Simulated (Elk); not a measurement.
# Pb (Fd-3m) in Elk: single point with PBE

Aim: the single point of Pb with PBE.

Program: Elk 11.2.3 (patched build). These are calculated values, not measurements. Logs are shortened: lines on timing, memory, paths and dates and some standing lists are left out, and cuts for length are marked.

## (1) Starting point

The structure is cubic, space group Fd-3m (No. 227). The conventional cell has a = 6.878 Å, b = 6.878 Å, c = 6.878 Å, α = 90.00°, β = 90.00°, γ = 90.00°. Around Pb (site symmetry -43m) lie 4 Pb at 2.98 Å.

This isn't the form of Pb at room conditions, which is fcc.

## (2) Single point, PBE

Contents of elk.in:

```
tasks
  0

xctype
  20

rgkmax
  8.0

gmaxvr
  14.0

lmaxapw
  9

lmaxo
  8

nrmtscf
  1.5

nempty
  8

epspot
  1e-06

epsengy
  1e-05

maxscl
  120

stype
  3

swidth
  0.001837466

tforce
  .true.

sppath
  './'

avec
  0.00000000000 6.49876824747 6.49876824747
  6.49876824747 0.00000000000 6.49876824747
  6.49876824747 6.49876824747 0.00000000000

atoms
  1
  'Pb.in'
  2
  0.2500000000 0.2500000000 0.2500000000   0.000 0.000 0.000
  0.0000000000 0.0000000000 0.0000000000   0.000 0.000 0.000

ngridk
  7 7 7
```

Contents of Pb.in:

```
 'Pb'                                       : spsymb
 'lead'                                     : spname
  -82.0000                                  : spzn
   377702.4943                              : spmass
  0.220863E-06    2.6400    53.2955    700    : rminsp, rmt, rmaxsp, nrmt
  24                                        : nstsp
   1   0   1   2.00000  T                   : nsp, lsp, ksp, occsp, spcore
   2   0   1   2.00000  T
   2   1   1   2.00000  T
   2   1   2   4.00000  T
   3   0   1   2.00000  T
   3   1   1   2.00000  T
   3   1   2   4.00000  T
   3   2   2   4.00000  T
   3   2   3   6.00000  T
   4   0   1   2.00000  T
   4   1   1   2.00000  T
   4   1   2   4.00000  T
   4   2   2   4.00000  T
   4   2   3   6.00000  T
   4   3   3   6.00000  T
   4   3   4   8.00000  T
   5   0   1   2.00000  T
   5   1   1   2.00000  T
   5   1   2   4.00000  T
   5   2   2   4.00000  F
   5   2   3   6.00000  F
   6   0   1   2.00000  F
   6   1   1   1.00000  F
   6   1   2   1.00000  F
   1                                        : apword
    0.1500   0  F                           : apwe0, apwdm, apwve
   0                                        : nlx
   5                                        : nlorb
   0   2                                    : lorbl, lorbord
    0.1500   0  F                           : lorbe0, lorbdm, lorbve
    0.1500   1  F
   1   2                                    : lorbl, lorbord
    0.1500   0  F                           : lorbe0, lorbdm, lorbve
    0.1500   1  F
   2   2                                    : lorbl, lorbord
    0.1500   0  F                           : lorbe0, lorbdm, lorbve
    0.1500   1  F
   2   2                                    : lorbl, lorbord
    0.1500   0  F                           : lorbe0, lorbdm, lorbve
   -0.7322   0  T
   0   2                                    : lorbl, lorbord
    0.1500   0  F                           : lorbe0, lorbdm, lorbve
   -0.4439   0  T
```

Potentials or basis: APW+lo.

Started as:

```
$ OMP_NUM_THREADS=2 elk
```

INFO.OUT:

```text
┌─────────────────────────┐
│ Elk code version 11.2.3 │
└─────────────────────────┘

All units are atomic (Hartree, Bohr, etc.)

┌─────────────────────────────────────────────────┐
│ Ground-state run starting from atomic densities │
└─────────────────────────────────────────────────┘

Lattice vectors :
   0.000000000       6.498768247       6.498768247
   6.498768247       0.000000000       6.498768247
   6.498768247       6.498768247       0.000000000

Reciprocal lattice vectors :
 -0.4834135538      0.4834135538      0.4834135538
  0.4834135538     -0.4834135538      0.4834135538
  0.4834135538      0.4834135538     -0.4834135538

Unit cell volume      :    548.9378099
Brillouin zone volume :   0.4518730701

Muffin-tin inner radius fraction :   0.1000000000E-01

Nuclei treated as point charges

Species : 1 (Pb)
 parameters loaded from : Pb.in
 name : lead
 nuclear charge    :   -82.00000000
 electronic charge :    82.00000000
 atomic mass :    377702.4943
 muffin-tin radius :    2.640000000
 number of radial points in muffin-tin :   1049
 inner part over the whole radius :   0.9993797879E-02
 number on inner part of muffin-tin    :    760
 approximate nuclear radius :   0.1047603524E-03
 number of mesh points to nuclear radius :    413
 atomic positions (lattice), magnetic fields (Cartesian) :
  1 :   0.12500000  0.12500000  0.12500000    0.00000000  0.00000000  0.00000000
  2 :  -0.12500000 -0.12500000 -0.12500000    0.00000000  0.00000000  0.00000000

Total number of atoms per unit cell :    2
Total muffin-tin volume :    154.1453349
 ratio of muffin-tin to unit cell volume :   0.2808065542

Spin treatment :
 spin-unpolarised

Number of Bravais lattice symmetries :   48
Number of crystal symmetries         :   48
Crystal has inversion symmetry
Real symmetric eigensolver will be used

k-point grid :      7     7     7
k-point offset :    0.000000000       0.000000000       0.000000000
k-point set is reduced with full crystal symmetry group
Total number of k-points :       20

Muffin-tin radius times maximum |G+k| :    8.000000000
 using average radius
Maximum |G+k| for APW functions       :    3.030303030
Maximum (1/2)|G+k|²                   :    4.591368228
Maximum |G| for potential and density :    14.00000000
Constant for pseudocharge density :    9
 order of it for each species :   16
 order of it for pair densities of each species (exact exchange by exxq0 0: 18) :   13
Radial integration step length :    1

G-vector grid sizes :     42    42    42
Number of G-vectors :    25509

Maximum angular momentum used for
 APW functions            :    9
 outer part of muffin-tin :    8
 inner part of muffin-tin :    2

Total nuclear charge    :   -164.0000000
Total core charge       :    136.0000000
Total valence charge    :    28.00000000
Total excess charge     :    0.000000000
Total electronic charge :    164.0000000

Effective Wigner radius, rₛ :   0.9279620792

Number of empty states         :     16
Total number of valence states :     31
Total number of core states    :    136

Third-order local-orbitals added for an l without core states : T
Total number of local-orbitals :     30

Exchange-correlation functional :     20     0     0
 Perdew-Burke-Ernzerhof, Phys. Rev. Lett. 77, 3865 (1996)
 gradient requirement :    1
 generalised gradient approximation (GGA)

Smearing type :    3
[... 16 lines left out ...]

Energies :
 Fermi                       :     0.45691550146958E-01
 sum of occupied eigenvalues :     -25916.999510769
 electron kinetic            :      48739.826920926
 core electron kinetic       :      48482.568492589
 Coulomb                     :     -89817.020558124
 Coulomb potential           :     -73626.117154608
 nuclear-nuclear             :     -2786.7457854608
 electron-nuclear            :     -100474.83724114
 Madelung                    :     -53003.961980820
 xc potential                :     -1030.7092770877
 exchange                    :     -770.51049544074
 correlation                 :     -10.085143655619
 electron entropic           :    -0.21120170859394E-03
 total energy                :     -41857.789487496

Density of states at Fermi energy :    20.58119145
 (states/Hartree/unit cell)

Estimated indirect band gap :   0.3991361476E-02
 from k-point 10 to k-point 2
Estimated direct band gap   :   0.2220371193E-01
 at k-point 10

Charges :
 core                        :    136.0000000
 valence                     :    28.00000000
 interstitial                :    3.920963700
 muffin-tins (core leakage)
  species : 1 (Pb)
   atom 1                    :    80.03951815     (  0.2612047304E-02)
   atom 2                    :    80.03951815     (  0.2612047304E-02)
 total in muffin-tins        :    160.0790363
 total calculated charge     :    163.9948473
 total charge                :    164.0000000
 error                       :   0.5152715352E-02

┌─────────────────┐
│ Loop number : 2 │
└─────────────────┘

Energies :
 Fermi                       :     0.46516441265815E-01
 sum of occupied eigenvalues :     -25916.915903276
 electron kinetic            :      48738.043978509
 core electron kinetic       :      48481.008545282
 Coulomb                     :     -89817.049040863
 Coulomb potential           :     -73626.051406239
 nuclear-nuclear             :     -2786.7457854608
 electron-nuclear            :     -100474.95613264
 Madelung                    :     -53004.023337743
 xc potential                :     -1028.9084755454
 exchange                    :     -770.51255524220
 correlation                 :     -10.085172239754
 electron entropic           :    -0.21133789312075E-03
 total energy                :     -41859.603001174

Density of states at Fermi energy :    20.59867154
 (states/Hartree/unit cell)

Estimated indirect band gap :   0.3990816698E-02
 from k-point 10 to k-point 2
Estimated direct band gap   :   0.2217624300E-01
 at k-point 10

Charges :
 core                        :    136.0000000
 valence                     :    28.00000000
 interstitial                :    3.920013757
 muffin-tins (core leakage)
  species : 1 (Pb)
   atom 1                    :    80.03999312     (  0.2610721133E-02)
   atom 2                    :    80.03999312     (  0.2610721133E-02)
 total in muffin-tins        :    160.0799862
 total calculated charge     :    163.9948498
 total charge                :    164.0000000
 error                       :   0.5150152600E-02

RMS change in Kohn-Sham potential (target) :   0.1435723089     (  0.1000000000E-05)
Absolute change in total energy (target)   :    1.813513678     (  0.1000000000E-04)

[... 13 loops left out; their totals and residuals stand in TOTENERGY.OUT and RMSDVS.OUT ...]

┌──────────────────┐
│ Loop number : 16 │
└──────────────────┘

Energies :
 Fermi                       :     0.14444524008534
 sum of occupied eigenvalues :     -25903.058575459
 electron kinetic            :      48740.434006318
 core electron kinetic       :      48480.958183468
 Coulomb                     :     -89817.053075572
 Coulomb potential           :     -73621.678993806
 nuclear-nuclear             :     -2786.7457854608
 electron-nuclear            :     -100478.92901306
 Madelung                    :     -53006.213578669
 xc potential                :     -1021.8135879711
 exchange                    :     -770.59470185929
 correlation                 :     -10.086402119514
 electron entropic           :    -0.22315696278184E-03
 total energy                :     -41857.300396389

Density of states at Fermi energy :    22.25677860
 (states/Hartree/unit cell)

Estimated indirect band gap :   0.2314821155E-02
 from k-point 10 to k-point 2
Estimated direct band gap   :   0.1930225051E-01
 at k-point 10

Charges :
 core                        :    136.0000000
 valence                     :    28.00000000
 interstitial                :    3.857287437
 muffin-tins (core leakage)
  species : 1 (Pb)
   atom 1                    :    80.07135628     (  0.2526687205E-02)
   atom 2                    :    80.07135628     (  0.2526687205E-02)
 total in muffin-tins        :    160.1427126
 total calculated charge     :    163.9950081
 total charge                :    164.0000000
 error                       :   0.4991887042E-02

RMS change in Kohn-Sham potential (target) :   0.1415982229E-07 (  0.1000000000E-05)
Absolute change in total energy (target)   :   0.2831300662E-05 (  0.1000000000E-04)

Convergence targets achieved

┌──────────────────┐
│ Loop number : 17 │
└──────────────────┘

Energies :
 Fermi                       :     0.14444524189616
 sum of occupied eigenvalues :     -25903.058575074
 electron kinetic            :      48740.434006386
 core electron kinetic       :      48480.958183320
 Coulomb                     :     -89817.053075293
 Coulomb potential           :     -73621.678993653
 nuclear-nuclear             :     -2786.7457854608
 electron-nuclear            :     -100478.92901272
 Madelung                    :     -53006.213578466
 xc potential                :     -1021.8135878074
 exchange                    :     -770.59470185540
 correlation                 :     -10.086402119700
 electron entropic           :    -0.22315696209385E-03
 total energy                :     -41857.300396038

Density of states at Fermi energy :    22.25677850
 (states/Hartree/unit cell)

Estimated indirect band gap :   0.2314821318E-02
 from k-point 10 to k-point 2
Estimated direct band gap   :   0.1930225077E-01
 at k-point 10

Charges :
 core                        :    136.0000000
 valence                     :    28.00000000
 interstitial                :    3.857287442
 muffin-tins (core leakage)
  species : 1 (Pb)
   atom 1                    :    80.07135628     (  0.2526687198E-02)
   atom 2                    :    80.07135628     (  0.2526687198E-02)
 total in muffin-tins        :    160.1427126
 total calculated charge     :    163.9950081
 total charge                :    164.0000000
 error                       :   0.4991887033E-02

┌──────────────────────────────┐
│ Self-consistent loop stopped │
└──────────────────────────────┘

Warning : core states of species 1 leak from the muffin-tin :   0.2526687198E-02

Wrote STATE.OUT

Warning : forces can be off the total's slope at a low rgkmax or by a GGA

Forces :
 species :    1 (Pb)
  atom :    1
   Hellmann-Feynman          :    -0.00000000    0.00000000    0.00000000
   IBS                       :     0.00000000   -0.00000000   -0.00000000
   total force               :    -0.00000000    0.00000000   -0.00000000
   total magnitude           :     0.00000000
  atom :    2
   Hellmann-Feynman          :    -0.00000000    0.00000000   -0.00000000
   IBS                       :     0.00000000   -0.00000000    0.00000000
   total force               :     0.00000000   -0.00000000    0.00000000
   total magnitude           :     0.00000000
```

It took 15 s on 2 threads of Arm Neoverse V1, shared host; peak memory 0.11 GiB.

Results:

```yaml
Free_energy: -1138995.1683 eV
Band_gap_on_the_k_mesh: none (metal or under the smearing width)
Density_of_states_at_the_Fermi_level: 0.82 states/eV per cell
```

Caveat: some core charge leaks from the spheres. The run has no spin-orbit coupling, so splittings on Pb are missing.

## (3) The reference run

An earlier run on the cell as given: functional PBEsol; potentials or basis APW+lo converged; rgkmax 10; k mesh 7 × 7 × 7; occupations fermi-dirac, width 0.05 eV; no spin polarisation.

- Band gap on the k mesh: none (metal or under the smearing width)
- Density of states at the Fermi level: 0.83 states/eV per cell
